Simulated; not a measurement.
Ta2O5 — quadrupolar parameters

The cell is a Materials Project structure (computed, not necessarily an observed phase), atoms as given.

Space group Pmmn:1 (No. 59); a = 3.8409, b = 13.0373, c = 3.8742 Å.

| site | Wyckoff | site symmetry | x | y | z |
| --- | --- | --- | --- | --- | --- |
| Ta | 4e | m.. | 0.0000 | 0.1458 | 0.0227 |
| O5 | 4e | m.. | 0.5000 | 0.1852 | 0.0021 |
| O9 | 4e | m.. | 0.0000 | 0.8511 | 0.5076 |
| O12 | 2a | mm2 | 0.5000 | 0.5000 | 0.9950 |

One atom of each set is listed.

Computed with an electronic-structure code: DFT, PBE, plane waves and PAW, with spin–orbit coupling, 420 eV cutoff, Γ-centred 5×2×5 k-points, Fermi–Dirac smearing 0.02 eV.

C_Q = eQV_zz/h, which is 24.18 MHz for Q = 1 b and V_zz = 10²¹ V/m²; η = (V_xx − V_yy)/V_zz.

¹⁸¹Ta: I = 7/2, Q = 3170 mb; ¹⁷O: I = 5/2, Q = -25.58 mb. Quadrupole moments are those of Pyykkö's year-2017 table.

Task: What field gradients does the calculation give at each kind of site?

Result: 

```
site  atoms                      first shell  V_zz (10²¹ V/m²)     η  C_Q (MHz)
  Ta      4               6 O at 1.88–2.21 Å             -40.9  0.10      -3138
  O5      4              3 Ta at 1.99–2.21 Å             -5.47  0.49       3.38
  O9      4  2 Ta at 1.88–2.00 Å, angle 178°              0.35  0.46     -0.216
 O12      2       2 Ta at 1.90 Å, angle 176°             -4.70  0.05       2.91
```

At O5 V_zz stands upright on the plane through its three neighbours (within 4°). At O9 V_zz points along the line of its two bonds (within 10°).

With these PAW files V_zz is typically within 2 to 3 % of all-electron values, but misses above 10 % occur on Ta.

Timing: the run behind this (14 atoms in its input) needed 3 min on one thread of Arm Neoverse V2. The command was `dft run input.yaml --threads 1 --pin off --max-ram 2560MiB --backend cpu --events-out ev --progress --plain --runs-dir out`. The host was shared, and the program was a development build.
